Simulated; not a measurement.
# BaMg2Sb2: the cell at several levels of theory

An exercise on one series of results from a longer session: the logs are not shown, and one member is left open.

Program: an electronic-structure code. PAW datasets, plane waves, zero pressure. Calculated at 0 K for a non-magnetic cell.

## Starting point

The symmetry is P-3m1 (No. 164, trigonal); a = 4.770 Å, c = 8.100 Å in the conventional setting, 31.92 Å³ an atom. Near Ba stand 6 Sb at 3.51 Å; near Mg stand 4 Sb at 2.89 Å; near Sb stand 4 Mg at 2.89 Å and 3 Ba at 3.51 Å.

Structure file:

```
CELL_PARAMETERS angstrom
4.77000 0.00000 0.00000
-2.38500 4.13094 0.00000
0.00000 0.00000 8.10000
ATOMIC_POSITIONS crystal
Ba 0.00000 0.00000 0.00000
Mg 0.33333 0.66667 0.62470
Mg 0.66667 0.33333 0.37530
Sb 0.33333 0.66667 0.26800
Sb 0.66667 0.33333 0.73200
```

The first run:

Contents of input.yaml:

```yaml
crystal:
  lattice:
    - [4.77, 0.0, 0.0]
    - [-2.385, 4.1309411761, 0.0]
    - [0.0, 0.0, 8.1]
  atoms:
    - { symbol: Ba, position: [0.0, 0.0, 0.0] }
    - { symbol: Mg, position: [0.3333333333, 0.6666666667, 0.6247] }
    - { symbol: Mg, position: [0.6666666667, 0.3333333333, 0.3753] }
    - { symbol: Sb, position: [0.3333333333, 0.6666666667, 0.268] }
    - { symbol: Sb, position: [0.6666666667, 0.3333333333, 0.732] }
kpoints:
  mp_grid: { grid: [6, 6, 4] }
hamiltonian:
  xc: pbe
scf:
  occupations: { method: fermi_dirac, width: 0.02 }
relax:
  f_tol: 0.005
  cell: {}
```

Launch:

```console
> dft run input.yaml --threads 2 --pin off --max-ram 20275MiB --backend cpu --events-out ev --progress --plain --runs-dir out
```

Steps of the session up to this table: Relaxation with PBE; r2SCAN: cell and atoms; Relaxing with PBEsol; Relaxation with LDA.

One table of the session follows, with a row left open; its other results are not shown here.

| level | a (Å) | c (Å) | volume (Å³/atom) |
| --- | --- | --- | --- |
| PBE | 4.813 | 8.190 | 32.861 |
| r2SCAN | ? | ? | ? |
| PBEsol | 4.759 | 8.054 | 31.591 |
| LDA | 4.707 | 7.964 | 30.565 |

Q: Estimate the row for r2SCAN from the others.

As computed: a (Å): 4.790; c (Å): 8.191; volume (Å³/atom): 32.558. In the column «a (Å)» it lies between PBEsol (4.759) and PBE (4.813).

What this shows: From the start to the first minimum the volume moved by +2.9 %. The volume runs from LDA (least) to PBE (most), a spread of 7.5 %, or 2.4 % in length if all axes shared it alike.

Wall time of the runs with 5 atoms in the input: PBE relaxation, 12 s; LDA relaxation, 13 s; PBEsol relaxation, 15 s; r2SCAN relaxation, 18 s. They ran on 2 threads of AMD EPYC 7R13 (Zen 3). Each time covers all that its run computed. The hosts were shared with other jobs. The program was a development build.
